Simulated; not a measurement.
RbYbO2, single run

The input file (plane waves):

```yaml
crystal:
  lattice:
    - [1.712136, 2.965501, 0.0]
    - [-1.712136, 2.965501, 0.0]
    - [0.0, -1.977, 6.440173]
  atoms:
    - { symbol: Rb, position: [0.0, 0.0, 0.0] }
    - { symbol: O, position: [0.223, 0.223, 0.669] }
    - { symbol: O, position: [0.777, 0.777, 0.331] }
    - { symbol: Yb, position: [0.5, 0.5, 0.5] }
  symmetry: { tolerance: 0.0003 }
kpoints:
  mp_grid: { grid: [6, 6, 6], shift: [0, 0, 0] }
magnetization:
  spin_polarized: false
scf:
  occupations: { method: fermi_dirac }
hamiltonian:
  pseudopotentials: { kind: paw }
  xc: lda
basis:
  ecutwfc: 420
output:
  forces: true
  stress: true
  eigenvalues: true
```

Run with:

```bash
dft run input.yaml --threads 1 --pin off --max-ram 2560MiB --backend cpu --events-out ev --progress --plain --runs-dir out
```

Origin of the cell: a database entry, scaled a little.

The smearing width isn't typed, so it takes its default of 0.1 eV.

Output (shortened):

```
Warning: crystal.lattice misses the space group found at crystal.symmetry.tolerance 3.0e-4 in a digit that the deck types, which is why this is a warning: making the lattice exact moves one o […]
Pseudopotentials: kind: paw
Pseudopotential: Rb, paw, valence charge 9, recommended cutoff 420 eV (normal), Rb.paw
Pseudopotential: O, paw, valence charge 6, recommended cutoff 420 eV (normal), O.paw
Pseudopotential: Yb, paw, valence charge 24, recommended cutoff 420 eV (normal), Yb.paw
Functional definition: SPW92
  exchange = slater_x
  correlation = pw_c
Crystal: 4 atoms, lattice volume = 65.398 Å³
Basis set: ecut = 420 eV, 1287 PW (Γ)
Bands: 27, of which v1, the nominal top of the filled ones, is band 23 counted from 1 (22 counted from 0)
Symmetry: 12 space group operations
Space group: R-3m (ITA 166), of the structure as read, at distance tolerance 1.2e-3 Å
k-points: 32 of 216
[… 9 lines left out …]
Initial density: superposition of atomic densities (neutral atoms: chi_scale 0, normalization atom), corrected by the library's trained network
Functional: x = slater, c = lda
SCF iter   1: F=—  HF=-17846.883090 eV  Δρ=2.11e-2  dr2=3.00e-1
SCF iter   2: F=—  HF=-17846.870516 eV  Δρ=1.75e-2  dr2=1.47e-1
SCF iter   3: F=—  HF=-17846.838409 eV  Δρ=2.33e-3  dr2=2.76e-3
SCF iter   4: F=—  HF=-17846.839896 eV  Δρ=6.67e-3  dr2=2.89e-2
SCF iter   5: F=—  HF=-17846.840055 eV  Δρ=6.67e-3  dr2=2.83e-2
SCF iter   6: F=—  HF=-17846.837239 eV  Δρ=3.71e-3  dr2=9.53e-3
SCF iter   7: F=—  HF=-17846.836187 eV  Δρ=1.15e-3  dr2=9.15e-4
SCF iter   8: F=—  HF=-17846.836069 eV  Δρ=5.33e-4  dr2=1.78e-4
SCF iter   9: F=—  HF=-17846.836052 eV  Δρ=2.25e-4  dr2=2.75e-5
SCF iter  10: F=—  HF=-17846.836047 eV  Δρ=2.61e-5  dr2=2.40e-7
SCF iter  11: F=—  HF=-17846.836046 eV  Δρ=1.46e-5  dr2=7.24e-8
SCF iter  12: F=-17846.836046 eV  HF=-17846.836046 eV  Δρ=4.96e-6  dr2=8.61e-9
SCF 1 converged in 12 iterations: F = -17846.836046 eV  dr2 = 8.61e-9
SCF converged after 12 iterations
Free energy (F): -17846.836046 eV
Harris-Foulkes:  -17846.836046 eV  (|F-HF|=3.32e-8)
Internal energy: -17846.604418 eV  (E = F + TS)
E sigma→0 (E₀):  -17846.720232 eV
Entropy (-TS):   -0.231628 eV (-57.907 meV/atom)
Fermi energy:    10.070226 eV
--- Per-component energies (eV) ---
  E_band       = -1.063259
  E_kinetic    = 913.455284
  E_local      = -8471.587441  (includes V_loc(G=0)·N_el)
  E_nonlocal   = 797.436977
  E_hartree    = 3632.100931
  E_xc         = -445.796524
  E_vxc        = -538.627519  (∫ρ·V_xc dr)
  E_paw        = -9914.942942  (= ΣΔE_a)
  E_vpaw       = 34.060014  (= ΣTr[D̂ρ^β])
  E_aug_tail   = 0.004944  (compensation charges beyond the density's cutoff)
  E_ewald      = -4359.924515
  E_core_change = 2.648867  (= ΣΔE_core)
  E_smearing   = -0.231628  (= −TS)
  Σ components = -17846.836046   (vs F -17846.836046, Δ=0.00e0)
--- Forces (eV/Å), atoms counted from 1 ---
  atom   1  Rb     0.000000     0.000000     0.000000
  atom   2  O      0.000000     0.000000     0.358118
  atom   3  O      0.000000    -0.000000    -0.358118
  atom   4  Yb    -0.000000     0.000000     0.000000
  max |Σ_I F_I| component: 2.31e-18 eV/Å
--- Stress (GPa, compression-positive) ---
       -3.969470       0.000000       0.000000
        0.000000      -3.969470       0.000000
        0.000000       0.000000      -3.149458
  P = ⅓ Tr σ = -3.6961 GPa (-36.961 kbar)
```

Caveats: f shells without a U or exact exchange are poorly placed; no spin polarisation, so a magnetic state may lie lower; no spin-orbit coupling, though heavy elements are present; the k mesh is coarse if the cell is a metal.

Time: 5.9 s of wall time on 1 CPU thread(s) of a shared host, from the program's own first density.
